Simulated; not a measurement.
Set up this calculation, as the native input.

```yaml
Task: single point
Functional: PBE
Potentials_or_basis: built-in PAW
Cutoff: "420 eV (not typed: the program's choice for these potentials)"
k_mesh: 12 × 12 × 11
Occupations: gaussian, width 0.03 eV
Spin: no spin polarisation
```

The system is Si.

```xyz
1
Lattice="2.6205 0.0000 0.0000 -1.3103 2.2695 0.0000 0.0000 0.0000 2.4664" Properties=species:S:1:pos:R:3 pbc="T T T"
Si    0.0000    0.0000    0.0000
```

This isn't the form of Si at room conditions, which is diamond.

One way to write it, as run:

input.yaml

```yaml
crystal:
  lattice:
    - [2.6205428149, 0.0, 0.0]
    - [-1.3102714075, 2.2694566494, 0.0]
    - [0.0, 0.0, 2.46635439]
  atoms:
    - { symbol: Si, position: [0.0, 0.0, 0.0] }
hamiltonian:
  xc: pbe
  pseudopotentials: { kind: paw }
kpoints:
  mp_grid: { grid: [12, 12, 11] }
scf:
  occupations: { method: gaussian, width: 0.03 }
output:
  forces: true
  stress: true
  eigenvalues: true
  write_density: true
  write_potential: true
  elf: true
  volumetric_format: npy
```

Potentials or basis: built-in PAW.

Launch:

```console
$ dft run input.yaml --threads 2 --pin off --max-ram 5632MiB --backend cpu --events-out ev --progress --plain --runs-dir out
```

It gave:

```
Pressure               : 3.1 GPa
Band gap on the k mesh : none (metal or under the smearing width)
```

It took 0.71 s on 2 threads of Arm Neoverse V1, on a shared host, peak memory 0.25 GiB.
